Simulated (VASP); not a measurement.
ScS: single point with PBE

The system is ScS, a wire with vacuum.

```
Sc S
1.0
    14.20000    0.00000    0.00000
     0.00000   14.50000    0.00000
     0.00000    0.00000    5.21792
Sc S
8 8
Direct
  0.50000 0.50000 0.00000
  0.50000 0.32007 0.50000
  0.50000 0.67993 0.50000
  0.31627 0.50000 0.50000
  0.68373 0.50000 0.50000
  0.31627 0.32007 0.00000
  0.31627 0.67993 0.00000
  0.68373 0.32007 0.00000
  0.31627 0.50000 0.00000
  0.68373 0.50000 0.00000
  0.31627 0.32007 0.50000
  0.31627 0.67993 0.50000
  0.68373 0.32007 0.50000
  0.50000 0.50000 0.50000
  0.50000 0.32007 0.00000
  0.50000 0.67993 0.00000
```

| Quantity | Value |
| --- | --- |
| Program | VASP 6.6.1 |
| Task | single point |
| Functional | PBE |
| Potentials or basis | VASP PAW PBE potentials, release 64 (Sc_sv, S) |
| Cutoff | 520 eV |
| k mesh | 1 × 1 × 7 |
| Occupations | gaussian, width 0.05 eV |
| Spin | no spin polarisation |

```json
{
  "Largest force": "2.176 eV/Å",
  "Band gap on the k mesh": "none (metal or under the smearing width)"
}
```

Forces on the atoms (eV/Å):
```
Sc   0.048  0.048  0.000
Sc   0.073  1.294  0.000
Sc  -0.726 -1.461  0.000
Sc   1.288  0.072  0.000
Sc  -1.454 -0.728  0.000
Sc   1.479  1.487  0.000
Sc   1.405 -1.662  0.000
Sc  -1.653  1.411  0.000
S   -0.919  0.042  0.000
S    0.928 -0.118  0.000
S   -0.792 -0.794  0.000
S   -0.426  0.723  0.000
S    0.721 -0.426  0.000
S    0.103  0.105  0.000
S    0.040 -0.923  0.000
S   -0.117  0.929  0.000
```

Levels at points of the mesh, in eV from the Fermi level:
| k point | band 65 | band 66 | band 67 | band 68 | band 69 | band 70 | band 71 | band 72 | band 73 | band 74 |
| --- | --- | --- | --- | --- | --- | --- | --- | --- | --- | --- |
| (0.00, 0.00, 0.00) | -0.97 | -0.94 | -0.58 | -0.37 | -0.32 | -0.11 | 0.08 | 0.09 | 0.14 | 0.26 |

Run time: 18 min on 1 thread of Intel(R) Xeon(R) 6975P-C (Granite Rapids) (shared host), peak memory 0.99 GiB.
